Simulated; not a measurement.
Turn this script for the program, Python API into the input file that the command-line program reads.

The script, `elastic_wn2.py`:
```python
'''Stiffness tensor and moduli of WN2.'''

import warnings

import dft as az
import numpy as np


def main() -> None:
    warnings.simplefilter('ignore', az.DeckWarning)

    wn2 = (
        az.Lattice.from_parameters(2.916412, 2.916412, 3.901109, alpha=90.0, beta=90.0, gamma=120.0)
        .atom('W', (2 / 3, 1 / 3, 0.5))
        .atom('N', (0.0, 0.0, 0.81824904))
        .atom('N', (0.0, 0.0, 0.18175096))
    )

    calc = wn2.calculation()
    calc = calc.functional('lda')
    calc = calc.pseudopotentials('paw')
    calc = calc.occupations('fixed')
    calc = calc.kpoints(9, 9, 6)
    done = calc.elastic(az.ElasticMode.RELAXED_ION).run()
    elastic = done.elastic

    print('C_ij (GPa), Voigt order xx yy zz yz xz xy')
    for row in elastic.c_gpa:
        print(' '.join(f'{value:8.1f}' for value in row))
    print('smallest eigenvalue of C:', round(elastic.stability.min_eigenvalue_gpa, 1), 'GPa; stable:', elastic.stability.stable)
    # averaged moduli need a positive definite tensor
    if elastic.stability.min_eigenvalue_gpa > 0:
        m = elastic.moduli
        anisotropy = 5 * m.g_voigt_gpa / m.g_reuss_gpa + m.k_voigt_gpa / m.k_reuss_gpa - 6
        print(f'Voigt K {m.k_voigt_gpa:.1f} G {m.g_voigt_gpa:.1f}; Reuss K {m.k_reuss_gpa:.1f} G {m.g_reuss_gpa:.1f}; universal anisotropy index {anisotropy:.3f}')


if __name__ == '__main__':
    main()
```

```console
$ python elastic_wn2.py
C_ij (GPa), Voigt order xx yy zz yz xz xy
   567.4    167.4    179.7     -0.0     -0.0      0.0
   167.4    567.4    179.7      0.0     -0.0      0.0
   177.7    177.7    962.1      0.0     -0.0     -0.0
     0.0     -0.0      0.0    233.4     -0.0     -0.0
     0.0      0.0      0.0     -0.0    233.4      0.0
    -0.0      0.0      0.0      0.0      0.0    200.0
smallest eigenvalue of C: 200.0 GPa; stable: True
Voigt K 349.6 G 238.2; Reuss K 330.8 G 229.0; universal anisotropy index 0.256
```

`input.yaml`:
```yaml
crystal:
  lattice:
    a: 2.916412
    b: 2.916412
    c: 3.901109
    alpha: 90.0
    beta: 90.0
    gamma: 120.0
  atoms:
    - { symbol: W, position: [0.6666666666666666, 0.3333333333333333, 0.5] }
    - { symbol: "N", position: [0.0, 0.0, 0.81824904] }
    - { symbol: "N", position: [0.0, 0.0, 0.18175096] }
kpoints:
  mp_grid:
    grid: [9, 9, 6]
hamiltonian:
  xc: lda
  pseudopotentials:
    kind: paw
scf:
  occupations:
    method: fixed
elastic:
  mode: relaxed_ion
```

Spin is left out of this run. A positive definite tensor excludes instabilities under uniform strain alone; phonons elsewhere in the zone can still be imaginary. The cell stands under an uneven stress, so these stress-strain coefficients aren't symmetric, and eigenvalues smaller than that stress decide nothing. Spin-orbit coupling, which matters for elements this heavy, is left out. The structure comes from a database of computed cells and needn't be a stable or known phase. The constants belong to the cell that was strained; where it wasn't relaxed first it may be under stress. Hardware and time: 3.4 min on 1 thread of Arm Neoverse V1, on a shared host, peak memory 0.44 GiB.

(A comment or docstring line of the script was reworded after the run, the code is as it ran; lines on the test bed's own set-up are left out of the output.)
